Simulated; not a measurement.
Here is a calculation.

Contents of input.yaml:

```yaml
crystal:
  lattice:
    - [3.196, 0.0, 0.0]
    - [0.0, 3.196, 0.0]
    - [0.0, 0.0, 26.186]
  atoms:
    - { symbol: In, position: [0.5, 0.5, 0.2864125869] }
    - { symbol: Rh, position: [0.0, 0.0, 0.3474375621] }
    - { symbol: In, position: [0.5, 0.5, 0.4084625372] }
    - { symbol: Rh, position: [0.0, 0.0, 0.4694875124] }
    - { symbol: In, position: [0.5, 0.5, 0.5305124876] }
    - { symbol: Rh, position: [0.0, 0.0, 0.5915374628] }
    - { symbol: In, position: [0.5, 0.5, 0.6525624379] }
    - { symbol: Rh, position: [0.0, 0.0, 0.7135874131] }
hamiltonian:
  xc: pbe
  pseudopotentials: { kind: paw }
kpoints:
  mp_grid: { grid: [8, 8, 1] }
scf:
  occupations: { method: fermi_dirac, width: 0.05 }
output:
  forces: true
  eigenvalues: true
efield:
  axis: 3
  dipole_correction: true
  ramp_width: 0.04
```

Potentials or basis: built-in PAW.

Run with:

```console
$ dft run input.yaml --threads 4 --pin off --max-ram 11264MiB --backend cpu --events-out ev --progress --plain --runs-dir out
```

(1) Estimate the largest force.

(2) What does it give for the dipole across the slab?

(3) Predict the band gap on the k mesh.

(4) Predict the work function of the upper face.

Answers

(1) 1.507 eV/Å.

(2) -0.034 e·Å.

(3) none (metal or under the smearing width).

(4) 4.51 eV.

Time and hardware: the PBE single point behind this (8 atoms in its input) took 5.7 s of wall time on 4 threads of Arm Neoverse V2, with a peak memory of 0.78 GiB. The host was shared, so the time is rough. The program was a development build.
